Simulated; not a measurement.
Write a Python script for the Python package of the program (0.2.0) that makes a supercell folding check of TlBiSe2, space group P4/mmm. Level of theory (first run): PBE, PAW, the default cutoff (420 eV here), 4×4×4 k-points, Fermi-Dirac smearing of 0.1 eV.

```
CELL_PARAMETERS angstrom
4.34968 0.00000 0.00000
0.00000 4.34968 0.00000
0.00000 0.00000 6.12611
ATOMIC_POSITIONS crystal
Tl 0.00000 0.00000 0.00000
Bi 0.50000 0.50000 0.50000
Se 0.00000 0.00000 0.50000
Se 0.50000 0.50000 0.00000
```

The script, `fold.py`:
```python
import dft as az
from pymatgen.core import Lattice, Structure
from pymatgen.io.ase import AseAtomsAdaptor
from tabulate import tabulate

params = {
    "xc": "PBE",
}

pmg_structure = Structure(
    Lattice([(4.34968, 0.0, 0.0), (0.0, 4.34968, 0.0), (0.0, 0.0, 6.12611)]),
    ["Tl", "Bi", "Se", "Se"],
    [
        (0.0, 0.0, 0.0),
        (0.5, 0.5, 0.5),
        (0.0, 0.0, 0.5),
        (0.5, 0.5, 0.0),
    ],
)
cell = az.Crystal.from_ase(AseAtomsAdaptor.get_atoms(pmg_structure))

mesh = (4, 4, 4)
rows = []
for repeats in [(1, 1, 1), (2, 1, 1)]:
    base = (
        cell.supercell(*repeats).calculation()
        .functional(params["xc"])
        .occupations(az.OccupationsMethod.FERMI_DIRAC)
        .kpoints(*(k // n for k, n in zip(mesh, repeats)))
    )
    report = base.run(threads=1).report
    n = len(report["lattice"]["sites"])
    rows.append((repeats, n, report["free_energy_ev"] / n, report["fermi_energy_ev"], report["n_kpoints"], report["n_symmetry_ops"]))
print(tabulate(rows, headers=["repeats", "atoms", "F/atom eV", "Fermi level eV", "k-points", "symmetry operations"], floatfmt=".4f", tablefmt="plain"))
```

Running `python fold.py` prints:
```text
DeckWarning: basis.ecutwfc = 420 eV, auto-derived from the records' recommended cutoffs: set by Tl (normal level)
repeats      atoms    F/atom eV    Fermi level eV    k-points    symmetry operations
(1, 1, 1)        4   -8695.0281            8.7547          18                     16
(2, 1, 1)        8   -8695.0281            8.7547          18                     16
```
(Warnings from the package without file and line.)

What to keep in mind:
- Total energies depend on the potentials; only differences at equal settings carry meaning.
- The mesh is modest for a metal, so energies can be off by several to tens of meV an atom and pressures by half a GPa or more; differences at equal mesh fare better.
- Spin-orbit coupling, which matters for elements this heavy, is left out.
- This cell is a computed structure, which may not be the phase found in nature.
- The count of operations in a supercell holds its pure translations too, and an uneven repeat can lower the point group.
- Run time: 13 s on 1 thread of Intel(R) Xeon(R) Platinum 8375C CPU @ 2.90GHz (Ice Lake) (shared host), peak memory 0.72 GiB.

(Lines on the test bed's own set-up are left out of the output.)
